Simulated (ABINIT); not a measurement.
Here is an ABINIT 10.8.3 (patched build) calculation.

File run.abi:

```
# Pseudopotentials
pp_dirpath "./"
pseudos "As.GGA_PBE-JTH.xml, Ga.GGA_PBE-JTH.xml"

# Structure
acell 3.9935904432 3.9935904432 6.58610919 Angstrom
rprim
     1.0000000000     0.0000000000     0.0000000000
    -0.5000000000     0.8660254038     0.0000000000
     0.0000000000     0.0000000000     1.0000000000
ntypat 2
znucl 33 31
natom 4
typat 1 1 2 2
xcart
     1.9967952218     1.1528502586     5.7563641512
    -0.0000000002     2.3057005175     2.4633095562
     1.9967952218     1.1528502586     3.2929498759
    -0.0000000002     2.3057005175     6.5860044709 Angstrom

# Plane-wave basis
ecut 17.0
pawecutdg 34.0

# k points
kptopt 4
ngkpt 6 6 3
nshiftk 1
shiftk 0.0 0.0 0.0

# Exchange and correlation
ixc 11

# Bands and occupations
nband 68
occopt 3
tsmear 0.00183747

# Spin
nspinor 2
nspden 1
pawspnorb 1

# SCF cycle
nstep 100
tolvrs 1.0e-9

# Output
iomode 3
prtwf 0
prtden 0
prteig 0
prtebands 0
enunit 2
```

Potentials or basis: JTH PAW PBE v2.0.

Launch:

```console
$ abinit run.abi > log 2>&1
```

**Question.** Predict the largest force.

**Answer.** 0.021 eV/Å.

**Question.** What does it give for the pressure?

**Answer.** 2.7 GPa.

Forces on the atoms (eV/Å):
```
As   0.000  0.000 -0.021
As   0.000  0.000 -0.021
Ga   0.000  0.000  0.021
Ga   0.000  0.000  0.021
```

The PBE single point with spin-orbit coupling behind this (4 atoms in its input) took 5.9 min (wall time) on one thread of Arm Neoverse V1. The host was shared with other jobs.
